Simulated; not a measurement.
## Sn7Ru3: field gradients at two levels of theory

Cell: an entry of the Crystallography Open Database (COD), ions relaxed with PBE at fixed cell.

Space group Im-3m (No. 229); a = 9.3532 Å.

| site | Wyckoff | site symmetry | x | y | z |
| --- | --- | --- | --- | --- | --- |
| Sn1 | 12d | -4m.2 | 0.2500 | 0.0000 | 0.5000 |
| Sn7 | 16f | .3m | 0.1613 | 0.1613 | 0.1613 |
| Ru | 12e | 4m.m | 0.3451 | 0.0000 | 0.0000 |

One atom of each set is listed; the run and its k-mesh use a cell of 20 atoms with edges of 8.10, 8.10, 8.10 Å.

First run. Level of theory: DFT, PBE, plane waves and PAW, scalar-relativistic, 420 eV cutoff, Γ-centred 5×5×5 k-points, Fermi–Dirac smearing 0.05 eV.

```json
{"site": "Sn1", "V_zz (10²¹ V/m²)": "-23.5", "η": "0.00"}
{"site": "Sn7", "V_zz (10²¹ V/m²)": "10.25", "η": "0.00"}
{"site": "Ru", "V_zz (10²¹ V/m²)": "-6.33", "η": "0.00"}
```

Second run. The same atoms and settings, except that the functional is r2SCAN and the cutoff is 500 eV.

**Question.** Given the first result, estimate the second.

**Answer.** 

| site | V_zz | η | change of V_zz |
| --- | --- | --- | --- |
| Sn1 | -23.7 | 0.00 | -0.17 |
| Sn7 | 9.61 | 0.00 | -0.64 |
| Ru | -6.52 | 0.00 | -0.19 |

The largest change of V_zz is on Sn7, from 10.25 to 9.61. In per cent, |V_zz| changes by -6 to +1 on Sn, +3 on Ru (all sites that start above 2). Isomer shifts (Sn against SnO₂, from the density at the nucleus and a line fitted to measured compounds for each functional; the lines scatter by about 0.1 mm/s, so smaller changes between functionals mean little): Sn1 2.06 → 2.10 mm/s; Sn7 1.84 → 1.85 mm/s.

With no gap above 0.1 eV, as in a metal, the gradients can converge slowly in k. Without spin–orbit coupling (the program notes it for Ru and Sn) the gradients can shift by some per cent, and by up to a factor of two, as the program warns.
For the first run: At this cell the principal stresses reach 5 GPa in size with PBE, which can matter for small gradients. With these PAW files V_zz is typically within 2 to 3 % of all-electron values, but misses above 10 % occur on Ru.
For the second run: With these PAW files V_zz is typically within 2 to 3 % of all-electron values, but misses above 10 % occur on Ru, Sn.

Of two timed runs behind this (inputs of 20 atoms), the shorter took 2.8 min of wall time and the longer 3 min, on one thread of Arm Neoverse V1. Launch command: `dft run input.yaml --threads 1 --pin off --max-ram 3072MiB --backend cpu --events-out ev --progress --plain --runs-dir out`. The hosts were shared, so the times are rough. The program was a development build.
